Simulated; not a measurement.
Space group P6_3mc (No. 186). a = 4.676 Å, b = 4.676 Å, c = 7.668 Å, α = 90.00°, β = 90.00°, γ = 120.00°
```
atom site symmetry x y z
  Cd    2b       3m.  0.3333  0.6667  0.0002
  Te    2b       3m.  0.3333  0.6667  0.3748
```

Equation of state of this CdTe structure (not necessarily the ground state), with shape and atoms relaxed at each volume where symmetry leaves them free. Computed with an electronic-structure code, DFT PBE, scalar-relativistic, plane waves, PAW.

Cutoff 420 eV; k points 9×9×4 on the computed 4-atom cell (Γ-centred); Gaussian smearing, width 0.02 eV; no spin polarisation.

| V (Å³/atom) | E − E(largest V) (meV/atom) | P (GPa) | gap on mesh (eV) |
| --- | --- | --- | --- |
| 31.937 | 38.55 | 6.01 | 1.01 |
| 33.026 | 4.46 | 4.08 | 0.90 |
| 34.115 | -17.65 | 2.47 | 0.81 |
| 35.204 | -29.72 | 1.12 | 0.71 |
| 36.292 | -33.33 | -0.02 | 0.61 |
| 37.381 | -29.82 | -0.98 | 0.52 |
| 38.470 | -20.33 | -1.79 | 0.44 |
| 39.922 | 0.00 | -2.67 | 0.34 |

Task: Fit a third-order Birch–Murnaghan equation to E(V).

Result: V0 = 36.27 Å³/atom, B0 = 35 GPa, B0' = 4.7.

Spin-orbit coupling is left out, which matters for the bands of heavy elements.

This wurtzite form isn't the usual stable structure of the compound.

Wall time of the runs with 4 atoms in the input, where recorded: PBE cell relaxation, 25 s on 4 threads of Arm Neoverse V2; PBE fixed-volume relaxation (7 runs), 31 to 48 s each on one thread of AMD EPYC 7R32 (Zen 2). Each time covers all that its run computed. The hosts were shared, and the program was a development build.
